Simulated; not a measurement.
5 insulators computed with a PAW code: gaps on the r2SCAN cells, dielectric constants (means over directions) by perturbation theory with PBEsol on its own cells. Computed values for non-magnetic cells; some structures come from databases, others from prototypes and may be hypothetical.

| solid | gap, HSE06 (eV) | ε∞ | ε⁰ | principal values of ε⁰ |
| --- | --- | --- | --- | --- |
| AlGaO3 (corundum sites, R3c) | 5.88 | 3.8 | 12.7 | 11/11/15 |
| Ga2O3 (corundum sites, R-3c) | 4.62 | 4.4 | 15.0 | 13/13/19 |
| ZrO2 (monoclinic HfO2 sites, P2_1/c) | 5.21 | 5.3 | 20.5 | 17/21/23 |
| ZrO2 (tetragonal HfO2 sites, P4_2/nmc) | 5.71 | 5.6 | 51.8 | 20/68/68 |
| HfO2 (P4_2/nmc) | 6.37 | 5.2 | 82.0 | 18/114/114 |

Task: How much of each static constant comes from the ions?

Result: ε⁰ − ε∞, and its share of ε⁰: AlGaO3 (corundum sites, R3c) 8.9 (70 %); Ga2O3 (corundum sites, R-3c) 10.6 (71 %); ZrO2 (monoclinic HfO2 sites, P2_1/c) 15.2 (74 %); ZrO2 (tetragonal HfO2 sites, P4_2/nmc) 46.2 (89 %); HfO2 (P4_2/nmc) 76.8 (94 %).

Task: Which offers the best trade of gap against dielectric constant, by the product E_g × ε⁰?

Result: HfO2 (P4_2/nmc) 522; ZrO2 (tetragonal HfO2 sites, P4_2/nmc) 296; ZrO2 (monoclinic HfO2 sites, P2_1/c) 107; AlGaO3 (corundum sites, R3c) 75; Ga2O3 (corundum sites, R-3c) 69 (eV). HfO2 (P4_2/nmc) leads, but its constant rests on a soft mode of 78 cm⁻¹ and hangs on volume and functional; band offsets, defects and phase stability (only zone-centre modes were computed), which decide a real choice, aren't in these numbers.

Task: How thick may a film of ZrO2 (monoclinic HfO2 sites, P2_1/c) be for an equivalent oxide thickness of 1.0 nm (3.9 for amorphous SiO₂)?

Result: t = EOT × ε⁰/3.9 = 1.0 × 20.5/3.9 = 5.3 nm, with the mean ε⁰, as for a film without texture; the crystal is anisotropic, so an oriented film differs.

Spin-orbit coupling is left out, which matters wherever the heavy atoms make up the band edges.

The meshes of the hybrids are coarse, so their gaps aren't converged to the digits shown.

For a response run the program warns that the ground state's bands aren't all converged, so ε∞ carries an extra error.

Time and hardware: 26 timed runs behind this took 4.2 s to 4.1 min of wall time each (median 57 s), on 2 to 4 threads of AMD EPYC 7R13 (Zen 3) or Intel Xeon at 2.5 GHz (Skylake/Cascade Lake), plus one NVIDIA H100 GPU for 11 of the runs. Among them: PBE band structure (5 runs, 6 to 12 atoms), 4.2 to 49 s each on 2 to 4 threads, plus one NVIDIA H100 GPU for one of the runs; PBEsol phonon run (5 runs), 45 s to 3.4 min each on 2 to 4 threads, plus one NVIDIA H100 GPU for 4 of the runs. The times give a sense of scale, and aren't a controlled comparison. The hosts were shared, and the program was a development build.
